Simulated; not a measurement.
## Strain response of NbRu

These are results of DFT PBEsol, scalar-relativistic, plane waves, PAW, not measurements. (420 eV cutoff, 16×16×16 k-mesh, Gaussian smearing of 0.10 eV, no spin polarisation)

Reference structure (relaxed):

```
Nb Ru
1.0
     3.13919    0.00000    0.00000
     0.00000    3.13919    0.00000
     0.00000    0.00000    3.13919
Nb Ru
1 1
Direct
  0.00000 0.00000 0.00000
  0.50000 0.50000 0.50000
```

Deformation: all cell vectors scaled alike, the atoms relaxed, all within the symmetry that the strain leaves. Energies are extrapolated to zero smearing. Stress is positive in compression, on the Cartesian axes of the cell above.

Strains computed: -6.0, -4.0, -2.0, +2.0, +4.0, +6.0 %.

At which strain does the energy stand 155.2 meV/atom over the relaxed crystal with σxx = -23.09, σyy = -23.09, σzz = -23.09 GPa?

+4.0 %.

Cost: 7 of the runs behind this (PBEsol single point; inputs of 2 atoms) took 3.7 to 6.9 s of wall time each (median 4.8 s), on one thread of Arm Neoverse V1 or Intel Xeon Platinum 8259CL (Skylake/Cascade Lake). The hosts were shared with other jobs. The program was a development build.
